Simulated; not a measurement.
**NaCl under changes of volume**

One of the cells (21.478 Å³/atom); the others are scaled copies at fixed shape and fractional positions:

```
Cl Na
1.0
     3.50219    0.00000    0.00000
     0.00000    3.50219    0.00000
     0.00000    0.00000    3.50219
Cl Na
1 1
Direct
  0.50000 0.50000 0.50000
  0.00000 0.00000 0.00000
```

Measurements of this composition are mostly on another form, of space group No. 225.

| Property | Result |
| --- | --- |
| Program | unnamed code |
| Functional | r2SCAN |
| Potentials or basis | all-electron LAPW, scalar-relativistic |
| Cutoff | 141 eV (chosen from the basis error) |
| Basis error allowed | 0.001 eV/atom |
| k mesh | 8 × 8 × 8 |
| Occupations | fermi-dirac, width 0.05 eV |
| Spin | no spin polarisation |

```tsv
volume (Å³/atom)	energy over the lowest point (meV/atom)	pressure (GPa)	gap on the mesh (eV)
20.189	?	?	?
20.619	0.00	0.1	4.93
21.048	0.45	-0.5	4.85
21.478	2.38	-1.0	4.78
21.907	5.65	-1.4	4.71
22.337	10.08	-1.9	4.64
22.766	15.58	-2.2	4.58
```

**Question.** What does the run at 20.189 Å³/atom give?

**Answer.** Energy over the lowest point 1.24 meV/atom; pressure 0.8 GPa; gap on the mesh 5.01 eV.

Worked out: A Birch-Murnaghan fit of order 3 (a polynomial in V^(-2/3)) to the other rows has its minimum at 20.71 Å³/atom with B0 = V·E''(V) = 29 GPa and B' = 4.5. It gives 1.21 meV/atom at 20.189 Å³/atom, against the run's 1.24, and -dE/dV = 0.8 GPa, against 0.8. A straight line through the other rows of the gap, of slope -3.53 eV per unit of ln V, extrapolates to 5.00 eV, against the run's 5.01.

Energies are extrapolated to zero smearing.

A mesh can miss the band edges.

The runs don't all hold the same shells in valence.

Cost: 7 timed runs behind this (r2SCAN single point; inputs of 2 atoms) took 4.8 to 5 s of wall time each (median 4.9 s), on one thread of Arm Neoverse V2. Launch command: `dft run input.yaml --threads 1 --pin off --max-ram 3072MiB --backend cpu --events-out ev --progress --plain --runs-dir out`. The hosts were shared, so the times are rough. The program was a development build.
